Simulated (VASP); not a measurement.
MnGa: equation of state with PBE

Crystal: MnGa.

```
Ga Mn
1.0
     2.68383    0.00000    0.00000
     0.00000    2.68383    0.00000
     0.00000    0.00000    3.74806
Ga Mn
1 1
Direct
  0.00000 0.00000 0.00000
  0.50000 0.50000 0.50000
```

The cell is a database's computed one.

```yaml
Program: VASP 6.6.1
Task: equation of state
Functional: PBE
Potentials_or_basis: VASP PAW PBE potentials, release 64 (Ga_d, Mn_pv)
Cutoff: 520 eV
k_mesh: 10 × 10 × 7
Occupations: fermi-dirac, width 0.05 eV
Spin: collinear spin, ferromagnetic start
Starting_moments: "[0.0, 4.0] μB"
Further_INCAR_settings: ALGO = Normal; EDIFF = 1e-07; NBANDS = 24
```

The equilibrium volume is 13.50 Å³/atom. The bulk modulus at fixed shape and positions is 120 GPa. The pressure derivative of the bulk modulus is 4.2.

Energy against volume, from the lowest point:
| volume (Å³/atom) | energy (meV/atom) |
| --- | --- |
| 12.689 | 20.53 |
| 12.959 | 8.81 |
| 13.229 | 2.17 |
| 13.499 | 0.00 |
| 13.768 | 1.87 |
| 14.038 | 7.43 |
| 14.308 | 16.31 |

All runs of the series together: 6.5 min on 1 thread of AMD EPYC 9R45 (Zen 5), with other jobs on the host.

Caveat: the cell was scaled at fixed shape and fractional positions, which overstates the stiffness of a crystal with free parameters, most of all of layers and chains.
